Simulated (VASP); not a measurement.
Runs of VASP 6.6.1 on SbAs. The cell holds a slab with vacuum, 2 atoms: a = 4.059 Å, b = 4.059 Å, c = 28.833 Å, α = 90.00°, β = 90.00°, γ = 120.00°. 

| task | cell | k mesh | cutoff (eV) | smearing | dipole correction | gap on the mesh (eV) | pressure (GPa) | largest force (eV/Å) |
| --- | --- | --- | --- | --- | --- | --- | --- | --- |
| single point | P3m1, 205.71 Å³/atom | 9 × 9 × 1 | 520 | gaussian 0.02 eV | yes | 0.88 | - | 0.35 |
| single point | P3m1, 182.53 Å³/atom | 9 × 9 × 1 | 520 | gaussian 0.02 eV | yes | (b) | - | 0.08 |
| relaxation of cell and atoms | relaxed | 12 × 12 × 12 | 600 | gaussian 0.1 eV | no | none | 0.0 | - |
| single point | R3m, 25.0 Å³/atom | 12 × 12 × 12 | 520 | gaussian 0.1 eV | no | none | (a) | 0.04 |
| single point | R3m, 26.6 Å³/atom | 6 × 6 × 6 | 520 | gaussian 0.1 eV | no | none | (c) | 0.15 |

Alike in all rows: level PBE+D3(BJ); potentials or basis VASP PAW PBE potentials, release 64 (Sb, As); no spin polarisation.

Fill in the values left out.

(a) 0.1; (b) 1.41; (c) -1.6.

Caveats: pairwise dispersion overbinds metals, which lowers pressure and volume (some runs); spin-orbit coupling is left out, which moves the levels of the heavy elements (some runs).

A k mesh can miss the band edges, and the runs leave out spin-orbit coupling on As, Sb.

A gap of «none» marks a metal or a gap under the smearing width.

Wall-clock times with 2 atoms in the input: PBE+D3(BJ) single point (4 runs), 13 to 93 s each; PBE+D3(BJ) cell relaxation, 5.5 min. They ran on one MPI rank of Intel Xeon 6975P-C (Granite Rapids). Launch command: `mpirun -np 1 vasp_std > vasp.out`. This isn't a like-for-like benchmark. The hosts were shared with other jobs.
